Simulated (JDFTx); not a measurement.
# NiH2O2 (P-3m1) in JDFTx: single point with PBEsol

Aim: the single point of NiH2O2 with PBEsol.

All numbers are computed with JDFTx 1.7.0 (patched build); they aren't measurements. Logs are shortened: lines on timing, memory, paths and dates and some standing lists are left out, and cuts for length are marked. The log counts tension as positive stress, the text compression.

## Step 1: Starting point

It takes space group P-3m1 (No. 164, trigonal). Conventional cell: a = 3.127 Å, b = 3.127 Å, c = 4.606 Å, α = 90.00°, β = 90.00°, γ = 120.00°. Ni (site symmetry -3m) has 6 O at 2.06 Å as nearest neighbours. O (site symmetry 3m) has 1 H at 1.10 Å as nearest neighbours. Around H (site symmetry 3m) lie 1 O at 1.10 Å.

## Step 2: Single point, PBEsol, collinear spin, ferromagnetic start

File NiH2O2.in:

```
lattice \
    5.9087956465    -2.9543978232     0.0000000000 \
    0.0000000000     5.1171671357     0.0000000000 \
    0.0000000000     0.0000000000     8.7040785300
coords-type Lattice
ion Ni     0.0000000000     0.0000000000     0.0000000000 1
ion O      0.6666666667     0.3333333333     0.7847000000 1
ion O      0.3333333333     0.6666666667     0.2153000000 1
ion H      0.6666666667     0.3333333333     0.5463000000 1
ion H      0.3333333333     0.6666666667     0.4537000000 1

ion-species pseudo/Ni.upf
ion-species pseudo/O.upf
ion-species pseudo/H.upf
elec-cutoff 49 392
elec-ex-corr gga-PBEsol
kpoint-folding 5 5 3
elec-smearing Fermi 0.0018374661
elec-n-bands 23
spintype z-spin
initial-magnetic-moments Ni 1
elec-initial-magnetization 1 no
electronic-SCF nIterations 100 energyDiffThreshold 1e-09
electronic-minimize nIterations 30 energyDiffThreshold 1e-7
converge-empty-states yes
forces-output-coords Cartesian

dump-name run.$VAR
dump End Ecomponents EigStats BandEigs Kpoints Forces Stress ElecDensity Dtot
```

Potentials or basis: PseudoDojo-SR-PBEsol-0.4.1-standard with smoothed tails.

Started as:

```sh
$ jdftx -c 1 -i NiH2O2.in -o NiH2O2.out
```

Log:

```text
*************** JDFTx 1.7.0 (patched build) ***************

Input parsed successfully to the following command list (including defaults):
[... the input with its defaults ...]

---------- Setting up symmetries ----------

Found 24 point-group symmetries of the bravais lattice
Found 12 space-group symmetries with basis
Applied RMS atom displacement 3.05129e-10 bohrs to make symmetries exact.

---------- Initializing the Grid ----------
R =
[       5.9088      -2.9544            0  ]
[            0      5.11717            0  ]
[            0            0      8.70408  ]
unit cell volume = 263.179
G =
[    1.06336   0.613932         -0  ]
[          0    1.22786          0  ]
[          0         -0   0.721867  ]
Minimum fftbox size, Smin = [  56  56  80  ]
Chosen fftbox size, S = [  56  56  80  ]

---------- Initializing tighter grid for wavefunction operations ----------
R =
[       5.9088      -2.9544            0  ]
[            0      5.11717            0  ]
[            0            0      8.70408  ]
unit cell volume = 263.179
G =
[    1.06336   0.613932         -0  ]
[          0    1.22786          0  ]
[          0         -0   0.721867  ]
Minimum fftbox size, Smin = [  40  40  56  ]
Chosen fftbox size, S = [  40  40  56  ]

---------- Exchange Correlation functional ----------
Initalized PBEsol GGA exchange.
Initalized PBEsol GGA correlation.

---------- Setting up pseudopotentials ----------
Width of ionic core gaussian charges (only for fluid interactions / plotting) set to 0

Reading pseudopotential file 'pseudo/Ni.upf':
  'Ni' pseudopotential, 'PBESOL' functional
  Generated using ONCVPSP code by D. R. Hamann
  18 valence electrons, 4 orbitals, 6 projectors, 1001 radial grid points, with lMax = 2
    3S    l: 0   occupation:  2.0   eigenvalue: -4.070998
    3P    l: 1   occupation:  6.0   eigenvalue: -2.618562
    3D    l: 2   occupation:  8.0   eigenvalue: -0.327098
    4S    l: 0   occupation:  2.0   eigenvalue: -0.208097
  Core radius for overlap checks: 1.60 bohrs.

Reading pseudopotential file 'pseudo/O.upf':
  'O' pseudopotential, 'PBESOL' functional
  Generated using ONCVPSP code by D. R. Hamann
  6 valence electrons, 2 orbitals, 5 projectors, 936 radial grid points, with lMax = 2
    2S    l: 0   occupation:  2.0   eigenvalue: -0.874950
    2P    l: 1   occupation:  4.0   eigenvalue: -0.329796
  Core radius for overlap checks: 1.39 bohrs.

Reading pseudopotential file 'pseudo/H.upf':
  'H' pseudopotential, 'PBESOL' functional
  Generated using ONCVPSP code by D. R. Hamann
  1 valence electrons, 1 orbitals, 3 projectors, 1001 radial grid points, with lMax = 1
    1S    l: 0   occupation:  1.0   eigenvalue: -0.232696
  Core radius for overlap checks: 0.96 bohrs.

Initialized 3 species with 5 total atoms.

Folded 1 k-points by 5x5x3 to 75 k-points.

---------- Setting up k-points, bands, fillings ----------
Reduced to 12 k-points under symmetry.
Computing the number of bands and number of electrons
Calculating initial fillings.
nElectrons:  32.000000   nBands: 23   nStates: 24

----- Setting up reduced wavefunction bases (one per k-point) -----
average nbasis = 4311.587 , ideal nbasis = 4311.610

---------- Setting up ewald sum ----------
Optimum gaussian width for ewald sums = 1.955084 bohr.
Real space sum over 1089 unit cells with max indices [  5  5  4  ]
Reciprocal space sum over 2873 terms with max indices [  6  6  8  ]

---------- Allocating electronic variables ----------
Initializing wave functions:  linear combination of atomic orbitals
Note: number of bands (23) exceeds available atomic orbitals (20)
Ni (M=1) pseudo-atom majority spin occupations:   s ( 1 0.5 )  p ( 3 )  d ( 5 )
Ni (M=1) pseudo-atom minority spin occupations:   s ( 1 0 )  p ( 3 )  d ( 4.5 )
O pseudo-atom occupations:   s ( 2 )  p ( 4 )
H pseudo-atom occupations:   s ( 1 )
	FillingsUpdate:  mu: +0.876898314  nElectrons: 32.000000  magneticMoment: [ Abs: 0.21575  Tot: -0.08113 ]
LCAOMinimize: Iter:   0  F: -190.5653320272236613  |grad|_K:  2.686e-02  alpha:  1.000e+00
	FillingsUpdate:  mu: +0.862480895  nElectrons: 32.000000  magneticMoment: [ Abs: 0.18265  Tot: -0.01867 ]
LCAOMinimize: Iter:   1  F: -192.1838678954046316  |grad|_K:  2.679e-02  alpha:  1.590e-01  linmin: -2.627e-02  cgtest:  7.711e-01
LCAOMinimize: 	Predicted alpha/alphaT>3.000000, increasing alphaT to 4.769852e-01.
[... 53 lines of inner loops ...]
LCAOMinimize: Iter:  21  F: -197.0202182728596370  |grad|_K:  1.448e-06  alpha:  5.330e-01  linmin:  4.073e-06  cgtest: -4.486e-02
	FillingsUpdate:  mu: +0.334394130  nElectrons: 32.000000  magneticMoment: [ Abs: 2.00410  Tot: +1.99998 ]
LCAOMinimize: Iter:  22  F: -197.0202182836798386  |grad|_K:  3.771e-07  alpha:  8.127e-01  linmin:  2.991e-07  cgtest:  1.131e-02
LCAOMinimize: Converged (|Delta F|<1.000000e-06 for 2 iters).

-------- Electronic minimization -----------
Will mix electronic density at each iteration.
	FillingsUpdate:  mu: +0.334394130  nElectrons: 32.000000  magneticMoment: [ Abs: 2.00410  Tot: +1.99998 ]
	FillingsUpdate:  mu: +0.325430512  nElectrons: 32.000000  magneticMoment: [ Abs: 2.00410  Tot: +1.99998 ]
SCF: Cycle:  0   F: -197.138862004259892   dF: -1.186e-01   |Residual|: 2.656e-01   |deigs|: 7.534e-02
	FillingsUpdate:  mu: +0.293203817  nElectrons: 32.000000  magneticMoment: [ Abs: 2.02578  Tot: +1.99962 ]
SCF: Cycle:  1   F: -197.176576687136532   dF: -3.771e-02   |Residual|: 7.179e-02   |deigs|: 3.817e-02
	FillingsUpdate:  mu: +0.292697865  nElectrons: 32.000000  magneticMoment: [ Abs: 2.03733  Tot: +1.99990 ]
SCF: Cycle:  2   F: -197.177101614183442   dF: -5.249e-04   |Residual|: 2.942e-02   |deigs|: 1.677e-03
	FillingsUpdate:  mu: +0.297522647  nElectrons: 32.000000  magneticMoment: [ Abs: 2.03838  Tot: +1.99999 ]
SCF: Cycle:  3   F: -197.177290381301617   dF: -1.888e-04   |Residual|: 1.193e-02   |deigs|: 4.542e-03
	FillingsUpdate:  mu: +0.296635256  nElectrons: 32.000000  magneticMoment: [ Abs: 2.04078  Tot: +2.00000 ]
SCF: Cycle:  4   F: -197.177356647422044   dF: -6.627e-05   |Residual|: 4.117e-03   |deigs|: 1.298e-03
	FillingsUpdate:  mu: +0.296560373  nElectrons: 32.000000  magneticMoment: [ Abs: 2.03802  Tot: +1.99999 ]
SCF: Cycle:  5   F: -197.177358383620657   dF: -1.736e-06   |Residual|: 2.103e-03   |deigs|: 1.381e-04
	FillingsUpdate:  mu: +0.296851601  nElectrons: 32.000000  magneticMoment: [ Abs: 2.03710  Tot: +1.99999 ]
SCF: Cycle:  6   F: -197.177360821383900   dF: -2.438e-06   |Residual|: 9.110e-04   |deigs|: 2.586e-04
	FillingsUpdate:  mu: +0.296961812  nElectrons: 32.000000  magneticMoment: [ Abs: 2.03736  Tot: +1.99999 ]
SCF: Cycle:  7   F: -197.177361175232761   dF: -3.538e-07   |Residual|: 3.989e-04   |deigs|: 1.011e-04
	FillingsUpdate:  mu: +0.297000325  nElectrons: 32.000000  magneticMoment: [ Abs: 2.03734  Tot: +1.99999 ]
SCF: Cycle:  8   F: -197.177361244100325   dF: -6.887e-08   |Residual|: 1.761e-04   |deigs|: 4.073e-05
	FillingsUpdate:  mu: +0.297025575  nElectrons: 32.000000  magneticMoment: [ Abs: 2.03732  Tot: +1.99999 ]
SCF: Cycle:  9   F: -197.177361266052486   dF: -2.195e-08   |Residual|: 8.122e-05   |deigs|: 2.854e-05
	FillingsUpdate:  mu: +0.297040251  nElectrons: 32.000000  magneticMoment: [ Abs: 2.03736  Tot: +1.99999 ]
SCF: Cycle: 10   F: -197.177361271623226   dF: -5.571e-09   |Residual|: 3.030e-05   |deigs|: 2.244e-05
	FillingsUpdate:  mu: +0.297038745  nElectrons: 32.000000  magneticMoment: [ Abs: 2.03734  Tot: +1.99999 ]
SCF: Cycle: 11   F: -197.177361273476180   dF: -1.853e-09   |Residual|: 1.478e-05   |deigs|: 7.161e-05
	FillingsUpdate:  mu: +0.297038644  nElectrons: 32.000000  magneticMoment: [ Abs: 2.03733  Tot: +1.99999 ]
SCF: Cycle: 12   F: -197.177361274009684   dF: -5.335e-10   |Residual|: 7.493e-06   |deigs|: 6.807e-05
	FillingsUpdate:  mu: +0.297039245  nElectrons: 32.000000  magneticMoment: [ Abs: 2.03733  Tot: +1.99999 ]
SCF: Cycle: 13   F: -197.177361274199143   dF: -1.895e-10   |Residual|: 3.355e-06   |deigs|: 8.656e-05
SCF: Converged (|Delta E|<1.000000e-09 for 2 iters).

Setting wave functions to eigenvectors of Hamiltonian
Converging empty states (this may take a while): |deigs|: 3.270e-04

# Stress tensor in Cartesian coordinates [Eh/a0^3]:
[  8.59181e-05            0            0  ]
[            0  8.59181e-05            0  ]
[            0            0   0.00121302  ]

# Ionic positions in lattice coordinates:
ion Ni   0.000000000000000   0.000000000000000   0.000000000000000 1
ion O   0.666666666666667   0.333333333333333   0.784700000000000 1
ion O   0.333333333333333   0.666666666666667   0.215300000000000 1
ion H   0.666666666666667   0.333333333333333   0.546300000000000 1
ion H   0.333333333333333   0.666666666666667   0.453700000000000 1

# Forces in Cartesian coordinates:
force Ni   0.000000000000000   0.000000000000000  -0.000000000000000 1
force O  -0.000000000000000  -0.000000000000000  -0.067164305128933 1
force O   0.000000000000000   0.000000000000000   0.067164305128933 1
force H   0.000000000000000  -0.000000000000000   0.067138137472842 1
force H  -0.000000000000000  -0.000000000000000  -0.067138137472843 1

# Energy components:
   Eewald =     -103.4867202235203081
       EH =       82.2763279661033238
     Eloc =     -220.4622389485270162
      Enl =      -32.0665646826397577
      Exc =      -30.0749377236749282
 Exc_core =        4.5692576086662839
       KE =      102.0675149154868251
-------------------------------------
     Etot =     -197.1773610881055561
       TS =        0.0000001860935765
-------------------------------------
        F =     -197.1773612741991428

IonicMinimize: Iter:   0  F: -197.177361274199143  |grad|_K:  3.468e-02
IonicMinimize: None of the convergence criteria satisfied after 0 iterations.

#--- Lowdin population analysis ---
# oxidation-state Ni +1.130
# magnetic-moments Ni +1.552
# oxidation-state O -0.798 -0.798
# magnetic-moments O +0.219 +0.219
# oxidation-state H +0.327 +0.327
# magnetic-moments H +0.006 +0.006

Dumping 'run.eigStats' ...
	eMin: -3.530690 at state 1 ( [ +0.000000 +0.000000 +0.333333 ] spin 1 )
	HOMO: +0.279292 at state 1 ( [ +0.000000 +0.000000 +0.333333 ] spin 1 )
	mu  : +0.297040
	LUMO: +0.315486 at state 18 ( [ +0.000000 +0.400000 +0.333333 ] spin -1 )
	eMax: +0.831186 at state 14 ( [ +0.000000 +0.200000 +0.000000 ] spin -1 )
	HOMO-LUMO gap: +0.036193
	Optical gap  : +0.047109 at state 0 ( [ +0.000000 +0.000000 +0.000000 ] spin 1 )
Done!
[note: mu as printed may lie anywhere between the filled and the empty levels]
```

It took 5.2 min on 1 thread of Intel Xeon Platinum 8259CL at 2.50GHz (Skylake/Cascade Lake), shared host; peak memory 0.24 GiB.

Results:

```
Free energy            : -5365.4693 eV
Pressure               : -13.6 GPa
Largest force          : 3.454 eV/Å
Band gap on the k mesh : 0.98 eV, indirect (least direct gap 1.28 eV)
Net moment             : 2.00 μB per cell
Absolute moment        : 2.04 μB per cell
Site moments           : Ni +1.55; O +0.22; H +0.01 μB
Loewdin charges        : Ni +1.13; O -0.80; H +0.33 e
```

Forces in eV/Å, atoms in the order of the input:
```
Ni   0.000  0.000  0.000
O    0.000  0.000 -3.454
O    0.000  0.000  3.454
H    0.000  0.000  3.452
H    0.000  0.000 -3.452
```

Stress tensor (GPa, compression positive):
```
 -2.53   0.00   0.00
  0.00  -2.53   0.00
  0.00   0.00 -35.69
```

Levels at points of the mesh, in eV from the valence-band top:
Spin up:
```
           k point  band 15  band 16  band 17  band 18  band 19
(0.00, 0.00, 0.00)    -1.60    -0.09    -0.09     1.19     5.39
```
Spin down:
| k point | band 12 | band 13 | band 14 | band 15 | band 16 | band 17 | band 18 | band 19 |
| --- | --- | --- | --- | --- | --- | --- | --- | --- |
| (0.00, 0.00, 0.00) | -2.23 | -0.68 | -0.68 | -0.56 | 1.38 | 1.89 | 1.89 | 5.47 |

Caveat: the k mesh is coarse (spacing up to 0.46 Å⁻¹), so the values aren't converged; an odd mesh through Γ misses points on the zone boundary, where band edges often lie; a cell with one magnetic atom can't hold antiferromagnetic order, which such compounds often take; forces of over 1 eV/Å show positions far from the minimum, so gaps and moduli don't describe the material at rest.
